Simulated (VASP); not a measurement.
Crystal: ZnO.

```
Zn O
1.0
    -0.07796    2.16006    2.18026
     2.15978   -0.11036    2.21267
     2.12371    2.15640   -0.07429
Zn O
1 1
Direct
  0.98459 0.01686 0.97811
  0.51541 0.48314 0.52189
```

The cell comes from a database or a generator and needn't be the stable form of this composition.

The cell isn't the ideal one: all atoms moved at random, sigma 0.1 Å a component, cell strained at random, sigma 0.03.

- Program: VASP 6.6.1
- Task: relaxation of cell and atoms
- Functional: PBE
- Potentials or basis: VASP PAW PBE potentials, release 64 (Zn, O)
- Cutoff: 600 eV
- k mesh: 10 × 10 × 10
- Occupations: gaussian, width 0.05 eV
- Spin: no spin polarisation

At the start: pressure -6.4 GPa; volume 10.77 Å³/atom.

Q: Where does the relaxation end?

A: Over 22 steps the energy falls by 38.6 meV/atom and the volume is 10.19 Å³/atom (-5.4 %); space group Fm-3m (No. 225, to 0.05 Å).

Step by step:
| step | energy change (eV) | largest force (eV/Å) | pressure (GPa) | volume (Å³) |
| --- | --- | --- | --- | --- |
| 1 | 0.0000 | 0.2722 | -6.43 | 21.53 |
| 2 | -0.0505 | 0.2671 | 2.80 | 20.21 |
| 3 | -0.0505 | 0.2668 | 3.10 | 20.18 |
| 4 | -0.0671 | 0.1136 | 0.87 | 20.39 |
| 5 | -0.0689 | 0.0663 | 0.00 | 20.49 |
| 6 | -0.0703 | 0.0651 | -0.22 | 20.50 |
| 7 | -0.0731 | 0.0746 | -0.82 | 20.52 |
| 8 | -0.0738 | 0.0587 | -1.22 | 20.55 |
| 9 | -0.0744 | 0.0764 | -1.13 | 20.54 |
| 10 | -0.0752 | 0.0703 | -0.27 | 20.44 |
| 11 | -0.0754 | 0.0654 | 0.16 | 20.38 |
| 12 | -0.0755 | 0.0635 | 0.33 | 20.36 |
| 13 | -0.0759 | 0.0532 | 0.19 | 20.37 |
| 14 | -0.0767 | 0.0313 | -0.07 | 20.39 |
| 15 | -0.0768 | 0.0305 | -0.15 | 20.40 |
| 16 | -0.0770 | 0.0268 | 0.09 | 20.37 |
| 17 | -0.0771 | 0.0195 | 0.44 | 20.33 |
| 18 | -0.0773 | 0.0140 | 0.12 | 20.36 |
| 19 | -0.0773 | 0.0114 | -0.03 | 20.38 |
| 20 | -0.0773 | 0.0111 | -0.02 | 20.38 |
| 21 | -0.0773 | 0.0110 | -0.12 | 20.38 |
| 22 | -0.0773 | 0.0082 | -0.01 | 20.38 |

Final structure:
```yaml
crystal:
  lattice:
    - [0.00162, 2.16773, 2.17119]
    - [2.16678, -0.00228, 2.17025]
    - [2.16675, 2.16636, 0.00194]
  atoms:
    - { symbol: Zn, position: [0.00036, 0.99974, 0.00049] }
    - { symbol: O, position: [0.49964, 0.50026, 0.49951] }
```

Run time: the PBE cell relaxation behind this (2 atoms in its input) took 9.9 min (wall time) on one MPI rank of Intel Xeon 6975P-C (Granite Rapids). Command: `mpirun -np 1 vasp_std > vasp.out`. The host was shared, so the time is rough.
